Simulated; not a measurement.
All numbers below come from DFT PBE, scalar-relativistic, plane waves, PAW. All cells share a 420 eV cutoff and Γ-centred k meshes spaced at most 0.3 Å⁻¹ (0.19 for metals, 2π included).

These are static lattice energies at zero pressure. The comparison covers the computed candidates alone. The k mesh leaves about 4 meV/atom of noise in metals. Magnetic atoms first started from parallel or listed moments, and other orders weren't tried. The functional can misorder magnetic and non-magnetic phases.

Task: Which is lower for CoH, the rock salt or the tungsten carbide structure, and by how much?

Result: The rock salt structure, by 244 meV/atom. It takes 6.3 Å³/atom against 6.7.

Cost: 7 of the runs behind this took 9.1 s to 3.6 min of wall time each (median 38 s), on 1 to 4 threads of Arm Neoverse V1 or Intel Xeon 6975P-C (Granite Rapids), where recorded. Some shared hosts; development build.
